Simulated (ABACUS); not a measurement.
Crystal: SmSb.

```xyz
2
Lattice="0.0000 3.1340 3.1340 3.1340 0.0000 3.1340 3.1340 3.1340 0.0000" Properties=species:S:1:pos:R:3 pbc="T T T"
Sm    3.1340    3.1340    3.1340
Sb    0.0000    0.0000    0.0000
```

| Item | Value |
| --- | --- |
| Program | ABACUS 3.10.1 |
| Task | single point |
| Functional | PBE |
| Potentials or basis | PseudoDojo NC SR 0.4.1 PBE standard, lanthanides 3+ (f in core) |
| Cutoff | 1102 eV |
| Density cutoff | 4408 eV |
| Basis | plane waves |
| k mesh | 7 × 7 × 7 |
| Occupations | fermi-dirac, width 0.05 eV |
| Spin | collinear spin, ferromagnetic start |
| Starting moments | [1.0, 1.0] μB |

On this cell: largest force zero by symmetry; net moment 0.00 μB per cell; band gap on the k mesh none (metal or under the smearing width).

The same run follows on a disturbed copy (atoms moved at random, drawn with an rms of 0.05 Å):

```
Sm Sb
1.0
     0.00000    3.13400    3.13400
     3.13400    0.00000    3.13400
     3.13400    3.13400    0.00000
Sm Sb
1 1
Direct
  0.50615 0.49955 0.49836
  0.00551 0.00279 0.00296
```

Question: What changes?

Answer: The energy (extrapolated to zero smearing) moves by +1.0 meV/atom; largest force 0.144 eV/Å; net moment 0.00 μB per cell; band gap on the k mesh none (metal or under the smearing width).

Forces on the atoms (eV/Å):
```
Sm   0.123  0.062  0.041
Sb  -0.123 -0.062 -0.041
```

Caveats: the magnetic or orbital state may not be the lowest; all typed moments are zero, and the program then starts from 1 μB on every atom; spin-orbit coupling is left out, which moves the levels of the heavy elements; the 4f electrons are frozen in the core as for a trivalent ion, so they carry no moment and show no levels.

Time and hardware: of two timed runs behind this (PBE single point; inputs of 2 atoms), the shorter took 18 s of wall time and the longer 2.8 min, on 4 MPI ranks of Intel Xeon Platinum 8375C (Ice Lake). Launch command: `OMP_NUM_THREADS=1 mpirun -np 4 abacus > log`. The hosts were shared with other jobs, which can slow a run.
